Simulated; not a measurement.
LaS:

```
La S
1.0
     0.00000    2.80490    2.80490
     2.80490    0.00000    2.80490
     2.80490    2.80490    0.00000
La S
1 1
Direct
  0.00000 0.00000 0.00000
  0.50000 0.50000 0.50000
```

The cell isn't the ideal one: volume scaled by 0.88.

- Program: an electronic-structure code
- Task: relaxation of cell and atoms
- Functional: r2SCAN
- Dispersion: rVV10
- Potentials or basis: built-in PAW
- Cutoff: 500 eV (not typed: the program's choice for these potentials)
- k mesh: 8 × 8 × 8
- Occupations: methfessel-paxton, width 0.1 eV
- Spin: no spin polarisation

At the start: volume 22.07 Å³/atom.

Problem. How do energy, volume and symmetry change on relaxing?

Solution. It ends after 5 steps and the volume is 25.25 Å³/atom (+14.4 %); space group Fm-3m (No. 225, to 0.05 Å).

Step by step:
| step | energy change (eV) | largest force (eV/Å) | volume (Å³) |
| --- | --- | --- | --- |
| 1 | 0.0000 | 0.0000 | 44.13 |
| 2 | -0.2755 | 0.0000 | 50.91 |
| 3 | -0.2765 | 0.0000 | 50.58 |
| 4 | -0.2765 | 0.0000 | 50.50 |
| 5 | -0.2779 | 0.0000 | 50.50 |

Final structure:
```
CELL_PARAMETERS angstrom
0.00000 2.93368 2.93368
2.93368 0.00000 2.93368
2.93368 2.93368 0.00000
ATOMIC_POSITIONS crystal
La 0.00000 0.00000 0.00000
S 0.50000 0.50000 0.50000
```

Caveat: the magnetic or orbital state may not be the lowest; the plane-wave basis is chosen anew once the cell has moved, so the energies of steps on either side of that aren't comparable; the PAW data sets come from PBE, with cores solved anew for the run's functional, which leaves a small shift of forces and pressure.

Time and hardware: a run of the calculation behind this (2 atoms in its input) took 23 s of wall time on one thread of Arm Neoverse V2. Launch command: `dft run input.yaml --threads 1 --pin off --max-ram 2560MiB --backend cpu --events-out ev --progress --plain --runs-dir out`. The host was shared, so the time is rough. The program was a development build.
